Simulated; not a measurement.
The elements of this relaxed trial crystal are hidden behind letters.

```
lattice vectors (Å)
   4.0583    0.0000    0.0000
   0.0000    4.0583    0.0000
   0.0000    0.0000    3.9833
fractional positions
X 0.0000 0.5000 0.0000
X 0.5000 0.0000 0.0000
Z 0.5000 0.5000 0.5000
```

Level of theory: DFT PBE, scalar-relativistic, plane waves, PAW. Plane waves to 420 eV, a 12×12×12 mesh through Γ for the 3-atom cell and 0.10 eV Gaussian smearing; no spin polarisation.

- Space group: P4/mmm (No. 123)
- Conventional cell: a = 4.058 Å, c = 3.983 Å
- Volume per atom: 21.87 Å³
- Density: 5.43 g/cm³
- Energy over the elements: +0.19 eV/atom
- Gap on the 12×12×12 mesh of the 3-atom cell: 0 eV (a metal)

Energies are uncorrected and count from the elements' standard states at the same level.

Problem. X is a d-block element of period 4 and Z is a p-block element of period 5. Which elements are they?

Solution. X = Ti, Z = Sn, so the formula is Ti2Sn. Density times volume gives a mean mass of 5.43 × 21.87/1.6605 = 71.5 u per atom, and this set has 71.5 u. Among the elements that the hints allow, noble gases aside, only these give it. Ti is surrounded by 4 Sn at 2.84 Å and 4 Ti at 2.87 Å; Sn is surrounded by 8 Ti at 2.84 Å.

Symmetry constrained the relaxation, so the result can be a saddle point. Another cell of Ti2Sn relaxed alike, in P6_3/mmc (a cell as deposited in COD), lies 0.52 eV/atom lower, so this cell isn't the stable form at this level.

Wall times, where recorded: PBE single point (2 runs, 3 atoms), 6.3 to 17 s each; PBE cell relaxation (3 runs, 3 to 6 atoms), 1.8 to 3.6 min each. They ran on one thread of Intel Xeon at 2.5 GHz (Skylake/Cascade Lake). Launch command: `dft run input.yaml --threads 1 --pin off --max-ram 2560MiB --backend cpu --events-out ev --progress --plain --runs-dir out`. Each time covers all that its run computed. The hosts were shared with other jobs. The program was a development build.
